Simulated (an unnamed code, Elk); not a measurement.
## LiH: density and ELF between two neighbours

```
Li H
1.0
     0.00000    2.03250    2.03250
     2.03250    0.00000    2.03250
     2.03250    2.03250    0.00000
Li H
1 1
Direct
  0.00000 0.00000 0.00000
  0.50000 0.50000 0.50000
```

Atoms are numbered in the order listed.

Conventional cell: a = 4.065 Å, b = 4.065 Å, c = 4.065 Å, α = 90.00°, β = 90.00°, γ = 90.00°. Around Li (atom 1) lie 6 H at 2.03 Å. H (atom 2) is surrounded by 6 Li at 2.03 Å.

The cell is COD entry 1010896, as deposited and not checked against the literature; nothing was relaxed. It differs from other determinations.

All numbers below come from Elk 11.2.3 with local patches, DFT, PBE, all-electron APW+lo, Dirac cores, scalar-relativistic bands.

The runs use a Γ-centred 10×10×10 k mesh, Fermi–Dirac smearing of 0.0136 eV, R·Kmax = 8 on the mean sphere radius, lmax = 10, no spin polarisation; the unnamed code's LAPW agrees with Elk's plain run of this crystal within 0.15 eV in the gap (where the two part, Elk's levels and gaps are left out).

The line runs from the nucleus of H2 to its nearest neighbour, Li1 or a periodic image of it, 2.033 Å away.

Sphere radii: Li 1.80, H 1.40 bohr.

The ELF can kink where the line crosses a sphere's surface.

Rows next to the minimum are withheld:

```tsv
x (Å)	density (e/Å³)	ELF
0.069	2.16	1.00
0.138	1.67	1.00
0.207	1.3	1.00
0.276	1.01	1.00
0.344	0.797	1.00
0.413	0.633	1.00
0.482	0.506	1.00
0.551	0.408	1.00
0.620	0.331	1.00
0.689	0.271	0.99
0.758	0.224	0.97
0.827	0.187	0.94
0.896	0.157	0.83
1.447	0.282	0.18
1.516	0.493	0.58
1.585	0.912	0.92
1.654	1.75	0.99
1.722	3.43	1.00
1.791	6.87	1.00
1.860	14.1	1.00
1.929	29.5	1.00
```

(1) Where is the density lowest on the line, and how low?

## Answers

(1) 0.098 e/Å³, about 1.17 Å from H2, where the ELF is 0.04.

Wall time with 2 atoms in the input: unnamed code, 3.8 s, on one thread (processor not recorded). Time covers all that its run computed. The unnamed code was a development build.
